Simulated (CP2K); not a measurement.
TiRu:

```
Ru Ti
1.0
     3.06700    0.00000    0.00000
     0.00000    3.06700    0.00000
     0.00000    0.00000    3.06700
Ru Ti
1 1
Direct
  0.00000 0.00000 0.00000
  0.50000 0.50000 0.50000
```

Base run:

```yaml
Program: CP2K 2026.2
Functional: PBE
Potentials_or_basis: POTENTIAL_UZH Ru GTH-PBE-q16, Ti GTH-PBE-q12; TZVP-MOLOPT-PBE-GTH basis
Density_cutoff: 9184 eV
k_mesh: 9 × 9 × 9
Occupations: fermi-dirac, width 0.05 eV
Spin: no spin polarisation
```

Its results: band gap on the k mesh none (metal or under the smearing width); pressure 4.3 GPa.

**Question.** The run is repeated on the same cell with these changes: functional from PBE to PBEsol. What comes out?

**Answer.** Band gap on the k mesh none (metal or under the smearing width); pressure -3.0 GPa.

PBEsol binds more tightly than PBE, so the same cell stands under less pressure.

Caveats: the basis of atomic orbitals isn't converged, which shifts pressures, moduli and gaps; the potentials were made for another functional, which shifts forces and pressure (some runs).

Wall time of the runs with 2 atoms in the input: PBE single point, 66 s; PBEsol band structure, 68 s. They ran on one thread of AMD EPYC 9R45 (Zen 5). Launch command of the longer: `OMP_NUM_THREADS=1 cp2k.psmp -i tiru_bands.inp -o tiru_bands.out`. Each time covers all that its run computed. The hosts were shared with other jobs.
